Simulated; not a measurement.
## LaAlGe

**What was measured.** A cell as deposited of tetragonal LaAlGe (space group I4_1md), temperature not stated, from the Crystallography Open Database (1991), has a, c = 4.336, 14.828 Å and 23.23 Å³/atom.

Method: r²SCAN, scalar-relativistic; no spin polarisation; PAW, 500 eV, 10×10×10 k-mesh, Gaussian smearing of 0.05 eV. The datasets are the program's generated set soft_2.

Space group I4_1md (No. 109). a = 4.380 Å, b = 4.380 Å, c = 14.754 Å, α = 90.00°, β = 90.00°, γ = 90.00°
| atom | site | symmetry | x | y | z |
| --- | --- | --- | --- | --- | --- |
| La | 4a | 2mm. | 0.5000 | 0.5000 | 0.9997 |
| Al | 4a | 2mm. | 0.0000 | 0.0000 | 0.0828 |
| Ge | 4a | 2mm. | 0.0000 | 0.0000 | 0.9158 |

The chain of runs began from a cell as deposited in COD, expanded in volume.

The cell above was scaled in volume, and shape and atoms were relaxed at each volume within its symmetry. Energies are counted from the cell above.

Cell and atoms are those of this level's equilibrium.

| V (Å³/atom) | ΔE (meV/atom) | P from the stress (GPa) |
| --- | --- | --- |
| 22.638 | 9.15 | 3.29 |
| 23.110 | 2.11 | 1.53 |
| 23.582 | 0.00 | -0.04 |
| 24.053 | 2.27 | -1.44 |
| 24.525 | 8.39 | -2.67 |
| 25.232 | 23.76 | -4.24 |

Question: Do the energies and the pressures agree? Compare −ΔE/ΔV between neighbouring points (1 meV/Å³ = 0.1602 GPa) with the mean of their pressures.

Answer: 
```json
{"interval (Å³/atom)": "22.64 to 23.11", "−ΔE/ΔV (GPa)": "2.4", "mean P (GPa)": "2.4"}
{"interval (Å³/atom)": "23.11 to 23.58", "−ΔE/ΔV (GPa)": "0.7", "mean P (GPa)": "0.7"}
{"interval (Å³/atom)": "23.58 to 24.05", "−ΔE/ΔV (GPa)": "-0.8", "mean P (GPa)": "-0.7"}
{"interval (Å³/atom)": "24.05 to 24.52", "−ΔE/ΔV (GPa)": "-2.1", "mean P (GPa)": "-2.1"}
{"interval (Å³/atom)": "24.52 to 25.23", "−ΔE/ΔV (GPa)": "-3.5", "mean P (GPa)": "-3.5"}
```
They differ by 0.03 GPa at most.

Question: What do the two routes give for V0, B0 and B0′?

Answer: A third-order Birch–Murnaghan fit of the energies: V0 = 23.56 Å³/atom, B0 = 74 GPa, B0′ = 5.3. A polynomial of P in ln V, with B = −dP/d ln V at P = 0: V0 = 23.57 Å³/atom, B0 = 74 GPa, B0′ = 5.0. B0′ isn't converged to its last digit.

B0·V0 = 74.3 GPa × 23.56 Å³ = 10.93 eV/atom sets the scale: near the minimum ΔE ≈ ½ B0 V0 x², with x = V/V0 − 1, and a pressure of 0.7 GPa squeezes the volume by about 1 %. At the ends of the curve: x = −3.9 % predicts 8.4 meV/atom and the run gives 9.1; x = +7.1 % predicts 27.5 meV/atom and the run gives 23.8. The curve is steeper than the parabola on the compressed side and flatter on the expanded side: the bulk modulus rises with pressure.

**Comparison.** The computed cell (4.380, 14.754 Å, 23.58 Å³/atom) differs from the database's by +1.5 % in volume, about +0.5 % in length. The axes miss by +1.0 %, −0.5 %, so errors cancel in the volume. The static lattice lacks zero-point motion and thermal expansion, roughly 0.7 to 1.8 % in volume at 300 K (room temperature assumed) by Grüneisen's rule, γ·3k_BT/(B0·V0) with γ of 1 to 2.5, so this level's own overestimate is larger than the figure, nearer 2.2 to 3.3 %.

For elements this heavy, spin–orbit coupling would shift levels and gaps; it isn't included here. The run is a metal.

The energy and stress routes describe the same equation of state, so the volume mismatch with the deposited cell is unlikely to come from the fit. LaAlGe combines a polar-covalent Al–Ge framework with largely ionized La, and a bulk modulus of 74 GPa is plausible for such a metallic compound. The curve is asymmetric because compression raises the electrons' kinetic energy and the overlap repulsion between ion cores steeply, whereas expansion gradually weakens the bonding.

The more telling discrepancy is in shape: a is too long and c too short, so the computed cell is too squat. A uniform error in bond lengths would not do this. Thermal expansion along both axes would reduce the error in c but enlarge that in a. The cause probably lies in the balance between La–framework and Al–Ge bonding, in the datasets, or in Al/Ge off-stoichiometry or site mixing in the measured crystal. Because the ordered polar arrangement was kept throughout, the curve doesn't show whether it is favoured over a disordered, centrosymmetric one.

Wall times with 6 atoms in the input, where recorded: r2SCAN fixed-volume relaxation (5 runs), 47 to 59 s each; r2SCAN single point, 75 s. They ran on 4 threads of Intel Xeon 6975P-C (Granite Rapids). Launch command: `dft run input.yaml --threads 4 --pin off --max-ram 8192MiB --backend cpu --events-out ev --progress --plain --runs-dir out`. This isn't a like-for-like benchmark. The hosts were shared with other jobs. The program was a development build.
